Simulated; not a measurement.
# ZrVF6 single point

The input, for the program (plane waves, PAW):

```yaml
crystal:
  lattice:
    - [0.0, 4.110982, 4.110982]
    - [4.110982, 0.0, 4.110982]
    - [4.110982, 4.110982, 0.0]
  atoms:
    - { symbol: F, position: [0.24575, 0.75425, 0.24575] }
    - { symbol: F, position: [0.24575, 0.75425, 0.75425] }
    - { symbol: F, position: [0.75425, 0.24575, 0.75425] }
    - { symbol: F, position: [0.75425, 0.24575, 0.24575] }
    - { symbol: F, position: [0.24575, 0.24575, 0.75425] }
    - { symbol: F, position: [0.75425, 0.75425, 0.24575] }
    - { symbol: Zr, position: [0.0, 0.0, 0.0] }
    - { symbol: V, position: [0.5, 0.5, 0.5] }
  symmetry: { tolerance: 0.0003 }
kpoints:
  mp_grid: { grid: [7, 7, 7], shift: [0, 0, 0] }
  band_path:
    path:
      - [0.0, 0.0, 0.0]
      - [0.5, 0.0, 0.5]
      - [0.625, 0.25, 0.625]
      - [0.375, 0.375, 0.75]
      - [0.0, 0.0, 0.0]
      - [0.5, 0.5, 0.5]
      - [0.5, 0.25, 0.75]
      - [0.5, 0.0, 0.5]
    npoints: 8
magnetization:
  spin_polarized: false
scf:
  occupations: { method: fermi_dirac }
  lower_state_search: "off"
  max_iter: 200
hamiltonian:
  pseudopotentials: { kind: paw }
  xc: pbe
basis:
  ecutwfc: 420
  fft_grid_basis: typed
output:
  forces: true
  stress: true
  eigenvalues: true
  bader: true
  populations: true
  elf: true
  write_potential: true
  volumetric_format: npy
  dos:
    e_range: [-12, 8]
    de: 0.05
    projected: { site_lists: { F: [F], V: [V], Zr: [Zr] } }
checkpoint:
  read: saved_state
```

The saved state is an earlier solution for the same cell, perhaps on another mesh. 

Output (shortened):

```
Pseudopotentials: kind: paw
Pseudopotential: F, paw, valence charge 7, recommended cutoff 420 eV (normal), F.paw
Pseudopotential: Zr, paw, valence charge 12, recommended cutoff 420 eV (normal), Zr.paw
Pseudopotential: V, paw, valence charge 13, recommended cutoff 420 eV (normal), V.paw
Functional definition: PBE
  exchange = pbe_x(kappa = kappa, mu = beta*pi^2/3)
  correlation = pbe_c(beta = beta)
Crystal: 8 atoms, lattice volume = 138.953 Å³
Basis set: ecut = 420 eV, 2733 PW (Γ), exchange–correlation on 80×80×80 points (8 copies of the dense FFT grid, shifted against one another)
Bands: 42, of which v1, the nominal top of the filled ones, is band 34 counted from 1 (33 counted from 0)
Symmetry: 48 space group operations
Space group: Fm-3m (ITA 225), of the structure as read, at distance tolerance 1.6e-3 Å
k-points: 20 of 343
Initial density: read from a saved state, or passed on in memory by an earlier SCF of this step, an earlier step, the calling program or the single point that the run made first
Functional: x = pbe(κ = 0.804, μ = 0.2195), c = pbe(β = 0.0667)
SCF iter   1: F=—  Δρ=5.82e-4  dr2=6.75e-5
SCF iter   2: F=—  Δρ=8.49e-5  dr2=8.98e-6
SCF iter   3: F=—  Δρ=2.65e-5  dr2=4.43e-7
SCF iter   4: F=—  Δρ=1.06e-5  dr2=1.02e-7
SCF iter   5: F=-11954.5877 eV  Δρ=3.29e-6  dr2=1.18e-8
Free energy (F): -11954.5877 eV
Harris-Foulkes:  -11954.5877 eV  (|F-HF|=1.24e-9)
Internal energy: -11954.2414 eV  (E = F + TS)
E sigma→0 (E₀):  -11954.4145 eV
Entropy (-TS):   -0.3463 eV (-43.289 meV/atom)
Fermi energy:    5.6539 eV
--- Stress (GPa, compression-positive) ---
       -0.8655       0.0000       0.0000
        0.0000      -0.8655       0.0000
        0.0000       0.0000      -0.8655
  P = ⅓ Tr σ = -0.8655 GPa (-8.655 kbar)
--- Löwdin populations: 8 sites ---
  site symbol       q [e]
     0      F      7.4650
     1      F      7.4650
     2      F      7.4650
     3      F      7.4650
     4      F      7.4650
     5      F      7.4650
     6     Zr     10.2847
     7      V     11.7399
  spilling = 0.0028 (of n_electrons = 67.0000)
--- Bader charges: 8 sites ---
  site symbol  charge [e]  shift [e]
     0      F     -0.7398     0.0000
     1      F     -0.7398     0.0000
     2      F     -0.7398     0.0000
     3      F     -0.7398     0.0000
     4      F     -0.7398     0.0000
     5      F     -0.7398     0.0000
     6     Zr      2.7074     0.0019
     7      V      1.7311     0.0019
```

Origin: a database entry at a rescaled volume. Caveats: no spin polarisation, so a magnetic state may lie lower.

The run behind this (8 atoms in its input) took 59 s of wall time on one thread (processor not recorded). The program was a development build.
